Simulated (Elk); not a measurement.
Bands of GdS

```
CELL_PARAMETERS angstrom
0.00000 2.79560 2.79560
2.79560 0.00000 2.79560
2.79560 2.79560 0.00000
ATOMIC_POSITIONS crystal
Gd 0.00000 0.00000 0.00000
S 0.50000 0.50000 0.50000
```

Atoms are numbered in the order listed.

Conventional cell: a = 5.591 Å, b = 5.591 Å, c = 5.591 Å, α = 90.00°, β = 90.00°, γ = 90.00°. Gd (atom 1) has 6 S at 2.80 Å as nearest neighbours. Around S (atom 2) lie 6 Gd at 2.80 Å.

Structure from Materials Project entry mp-510402 (possibly hypothetical), not relaxed further.

Semilocal functionals without a Hubbard term describe localised f shells poorly; where the shell is localised, the real material differs.

Runs of this kind can end on a higher state of the open shell or of the magnetic order, so this needn't be the ground state of the method.

Spin–orbit coupling is left out, though it moves levels of the heavy atoms by tenths of an eV or more.

Level of theory: Elk 11.2.3 with local patches, DFT, PBE, all-electron APW+lo, Dirac cores, scalar-relativistic bands.

Numerical set-up: a Γ-centred 10×10×10 k mesh, Fermi–Dirac smearing of 0.0544 eV, R·Kmax = 8 on the mean sphere radius, lmax = 10, spin-polarised from start moments Gd1 up, ending with a cell moment of 6.73 μB; Elk's stock basis has no local orbital for empty d or f shells, so empty levels can lie too high; no run of a second program bears this one out, and levels, gaps and moments can depend on Elk's basis and start.

Points in fractions of the reciprocal vectors of this cell: Γ (0, 0, 0), X (0.5, 0, 0.5), U (0.625, 0.25, 0.625), K (0.375, 0.375, 0.75), L (0.5, 0.5, 0.5), W (0.5, 0.25, 0.75). The path joins them by straight lines in the order Γ–X–U–K–Γ–L–W–X; legs that retrace an earlier one aren't tabulated. Energies are in eV from the Fermi level.

Question: List the spin-down levels at Γ between -14 and 8 eV.

Answer: -3.38 (×3), 0.19, 0.58 (×2), 0.59, 0.66 (×3), 0.87 (×2), 0.88, 1.51, 1.72, 1.72, 7.62.

Question: List the spin-down levels at K between -14 and 8 eV.

Answer: -13.83, -5.03, -4.60, -4.30, -0.37, 0.33, 0.39, 0.43, 0.45, 0.47, 0.60, 1.04, 4.03, 4.52, 4.68, 5.12, 6.02.

Question: List the spin-down levels at X between -14 and 8 eV.

Answer: -4.65, -3.73 (×2), -1.66, 0.38, 0.42, 0.45, 0.45, 0.46, 0.74, 0.75, 3.17, 3.96, 5.36 (×2), 5.41, 7.93.

Question: What is the band gap?

Answer: none: bands cross the Fermi level, a metal.

Cost: the Elk run behind this (2 atoms in its input) took 2.5 min of wall time on one thread (processor not recorded).
